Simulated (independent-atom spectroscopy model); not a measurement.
Calculated thin-foil intensities (RBEB ionisation, xraylib yields and rates) for an ideal detector. Only a fixed set of main lines is modelled (Kα, Kβ; from Sc Lℓ, Lη, Lα, Lβ1-4,6,15, Lγ1-3; from Gd Mα and Mβ, which are rough), and Siegbahn partners within 80 eV are merged at their weighted mean. Lines under 0.5 % are left out. Conditions: 60 keV beam, spectrum up to 20 keV.

Question: Which composition gives this spectrum?

| energy (keV) | relative intensity |
| --- | --- |
| 0.525 | 100.0 |
| 0.615 | 5.1 |
| 0.628 | 1.4 |
| 0.705 | 47.7 |
| 0.718 | 13.6 |
| 0.792 | 2.7 |
| 2.905 | 2.1 |
| 3.112 | 0.64 |
| 3.286 | 56.2 |
| 3.487 | 21.9 |
| 3.559 | 5.6 |
| 3.714 | 6.2 |
| 3.922 | 2.5 |
| 4.160 | 1.1 |
| 6.400 | 50.2 |
| 7.058 | 6.7 |

In this model the signal per atom, relative to the largest, is 0.593 for the peak at 0.525, 0.894 for the peak at 6.400, 1.00 for the peak at 3.286.

A. In₂Fe₂O₃
B. In₂Fe₃O₂
C. InFeO₃
D. In₂FeO

Answer: C. Assignments: 0.525 O Kα1,2, 0.615 Fe Lℓ, 0.628 Fe Lη, 0.705 Fe Lα1,2, 0.718 Fe Lβ1, 0.792 Fe Lβ3,4, 2.905 In Lℓ, 3.112 In Lη, 3.286 In Lα1,2, 3.487 In Lβ1, 3.559 In Lβ3,4, 3.714 In Lβ2,15, 3.922 In Lγ1, 4.160 In Lγ2,3, 6.400 Fe Kα1,2, 7.058 Fe Kβ1,3. Intensity over signal per atom gives O 100.0/0.593 ≈ 170, Fe 50.2/0.894 ≈ 56, In 56.2/1.00 ≈ 56, in the ratio 3 : 1 : 1.
